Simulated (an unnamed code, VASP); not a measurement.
# One calculation of Si, two programs

The input INCAR:

```
PREC = Accurate ; ENCUT = 600
EDIFF = 1E-7 ; ISMEAR = 0
SIGMA = 0.02 ; LREAL = False
LASPH = True ; NELM = 100
ALGO = Normal ; ISIF = 3
LWAVE = False ; LCHARG = False
IBRION = 2 ; NSW = 100
EDIFFG = -0.005
```

KPOINTS

```
Automatic mesh
0
Gamma
  8 8 8
```

POSCAR

```
Si
1.0
    0.0000000000      2.7218511900      2.7218511900
    2.7218511900      0.0000000000      2.7218511900
    2.7218511900      2.7218511900      0.0000000000
Si
2
Direct
    0.7500000000      0.7500000000      0.7500000000
    0.5000000000      0.5000000000      0.5000000000
```

Input for the unnamed code:

```yaml
crystal:
  lattice:
    - [0.0, 2.72185119, 2.72185119]
    - [2.72185119, 0.0, 2.72185119]
    - [2.72185119, 2.72185119, 0.0]
  atoms:
    - { symbol: Si, position: [0.75, 0.75, 0.75] }
    - { symbol: Si, position: [0.5, 0.5, 0.5] }
basis:
  ecutwfc: 420
kpoints:
  mp_grid: { grid: [8, 8, 8] }
hamiltonian:
  xc: lda
scf:
  occupations: { method: gaussian, width: 0.02 }
output:
  forces: true
  stress: true
  eigenvalues: true
relax:
  adjacent_minimum: "off"
  f_tol: 0.005
  max_steps: 80
  cell: { stress_tol: 0.05 }
```

Alike in both runs: task relaxation of cell and atoms; functional LDA; k mesh 8 × 8 × 8; occupations gaussian, width 0.02 eV; no spin polarisation.

|  | VASP | unnamed code |
| --- | --- | --- |
| version | VASP 6.6.1 | unnamed code |
| potentials or method | VASP PAW LDA potentials, release 64 (Si) | scalar-relativistic, plane waves, PAW |
| plane-wave cutoff (eV) | 600 | 420 |
| valence electrons in the cell | 8 | 8 |

|  | VASP | unnamed code | unnamed code less VASP |
| --- | --- | --- | --- |
| gap on the k mesh at the Fermi level, each at its own relaxed structure (eV) | 0.49 | 0.49 | 0.000 |
| relaxed volume (Å³/atom) | 19.72 | 19.70 | -0.014 |
| relaxed cell length with the largest relative difference (Å) | 3.821 | 3.820 | -0.0009 |
| energy change over the relaxation (meV/atom) | -3 | -3 | -0.1 |

Time and hardware:

|  | unnamed code | VASP |
| --- | --- | --- |
| wall time | 5 s | not given |
| run on | 4 threads | 1 core |
| processor | Intel Xeon at 2.1 GHz (Emerald Rapids) | AMD EPYC 7R13 |
| launch command | `dft run input.yaml --threads 4 --pin off --max-ram 8192MiB --backend cpu --events-out ev --progress --plain --runs-dir out` | `mpirun -np 1 vasp_std > vasp.out` |

Each run was timed once on a shared host, so it is rough. The unnamed code's time covers its whole relaxation, of 4 steps. The unnamed code was a development build.
